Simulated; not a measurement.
Runs of the program on BaO2. Symmetry: I4/mmm, No. 139, tetragonal system. Conventional cell: a = 3.802 Å, b = 3.802 Å, c = 6.779 Å, α = 90.00°, β = 90.00°, γ = 90.00°. Ba (site symmetry 4/mmm) has 10 O at 2.65 to 2.79 Å as nearest neighbours. O (site symmetry 4mm) has 1 O at 1.48 Å as nearest neighbours.

```tsv
task	level	cell	cutoff (eV)	smearing	points for each segment of the path	gap on the mesh (eV)	pressure (GPa)	relaxed volume (Å³/atom)	largest force (eV/Å)
single point	PBE	as given	420	gaussian 0.012 eV	-	2.26	2.9	-	0.07
relaxation of cell and atoms	BLYP+D4	relaxed	420	fermi-dirac 0.05 eV	-	2.58	0.0	17.04	-
band structure	revPBE	as given	420	fermi-dirac 0.05 eV	14	(a)	5.4	-	0.20
band structure	BLYP	as given	420	fermi-dirac 0.05 eV	14	2.46	7.1	-	(d)
relaxation of cell and atoms	BLYP	relaxed	420	fermi-dirac 0.05 eV	-	2.57	0.0	(b)	-
single point	PBE	as given	420	gaussian 0.029 eV	-	2.26	2.9	-	0.07
relaxation of cell and atoms	BLYP+D3(BJ)	relaxed	420	fermi-dirac 0.05 eV	-	2.57	0.0	16.81	-
relaxation of cell and atoms	revPBE	relaxed	420	fermi-dirac 0.05 eV	-	2.48	0.0	17.61	-
band structure	r2SCAN	as given	500	fermi-dirac 0.05 eV	14	(c)	1.1	-	0.13
single point	PBE	as given	420	gaussian 0.03 eV	-	2.26	2.9	-	0.07
```

Alike in all rows: potentials or basis built-in PAW; no spin polarisation; k mesh 10 × 10 × 10.

Task: Estimate the missing entries.

Result: (a) 2.38; (b) 17.79; (c) 2.69; (d) 0.51.

Caveats: spin-orbit coupling is left out, which moves the levels of the heavy elements; the PAW data sets come from PBE, with cores solved anew for the run's functional, which leaves a small shift of forces and pressure (some runs); the plane-wave basis is chosen anew once the cell has moved, so the energies of steps on either side of that aren't comparable (some runs).

A k mesh can miss the band edges, and the runs leave out spin-orbit coupling on Ba.

Run times: 10 timed runs behind this (inputs of 3 atoms) took 3 to 35 s of wall time each (median 10 s), on one thread of Intel Xeon at 2.3 GHz. For example: PBE single point (3 runs), 3 to 4 s each; BLYP band structure, 6.7 s; r2SCAN band structure, 12 s; BLYP+D3(BJ) cell relaxation, 27 s; BLYP cell relaxation, 32 s; revPBE cell relaxation, 35 s. Launch command: `dft run input.yaml --threads 1 --pin off --max-ram 3584MiB --backend cpu --events-out ev --progress --plain --runs-dir out`. This isn't a like-for-like benchmark. The hosts were shared, and the program was a development build.
